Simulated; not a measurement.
## MnAu under changes of volume

One of the cells (16.503 Å³/atom); the others are scaled copies at fixed shape and fractional positions:

```
CELL_PARAMETERS angstrom
3.20776 0.00000 0.00000
0.00000 3.20776 0.00000
0.00000 0.00000 3.20776
ATOMIC_POSITIONS crystal
Au 0.00000 0.00000 0.00000
Mn 0.50000 0.50000 0.50000
```

The cell comes from a database or a generator and needn't be the stable form of this composition.

- Program: an electronic-structure code
- Functional: LDA
- Potentials or basis: all-electron LAPW, scalar-relativistic
- Cutoff: 252 eV (chosen from the basis error)
- Basis error allowed: 0.001 eV/atom
- k mesh: 8 × 8 × 8
- Occupations: fermi-dirac, width 0.05 eV
- Spin: collinear spin, ferromagnetic start
- Starting moments: [0.0, 4.0] μB

| volume (Å³/atom) | energy over the lowest point (meV/atom) | pressure (GPa) | moment (μB per cell) |
| --- | --- | --- | --- |
| 15.513 | 0.00 | -4.9 | 3.85 |
| 15.843 | 13.23 | -7.7 | 3.87 |
| 16.173 | 31.56 | -9.9 | 3.91 |
| 16.503 | 54.02 | -11.7 | 3.96 |
| 16.834 | 79.74 | -13.2 | 4.02 |
| 17.164 | 107.99 | -14.4 | 4.08 |
| 17.494 | ? | ? | ? |

What does the run at 17.494 Å³/atom give?

Energy over the lowest point 138.75 meV/atom; pressure -15.6 GPa; moment 4.13 μB per cell.

Worked out: A Birch-Murnaghan fit of order 3 (a polynomial in V^(-2/3)) to the other rows has no minimum within the range. It gives 138.12 meV/atom at 17.494 Å³/atom, against the run's 138.75, and -dE/dV = -15.0 GPa, against -15.6. A parabola through the other rows of the moment, of slope 0.249 μB per Å³/atom there, extrapolates to 4.16 μB, against the run's 4.13.

Energies are extrapolated to zero smearing.

Cost: 7 timed runs behind this (LDA single point; inputs of 2 atoms) took 17 to 54 s of wall time each (median 18 s), on 2 threads of Arm Neoverse V1. Launch command: `dft run input.yaml --threads 2 --pin off --max-ram 6144MiB --backend cpu --events-out ev --progress --plain --runs-dir out`. The hosts were shared, so the times are rough. The program was a development build.
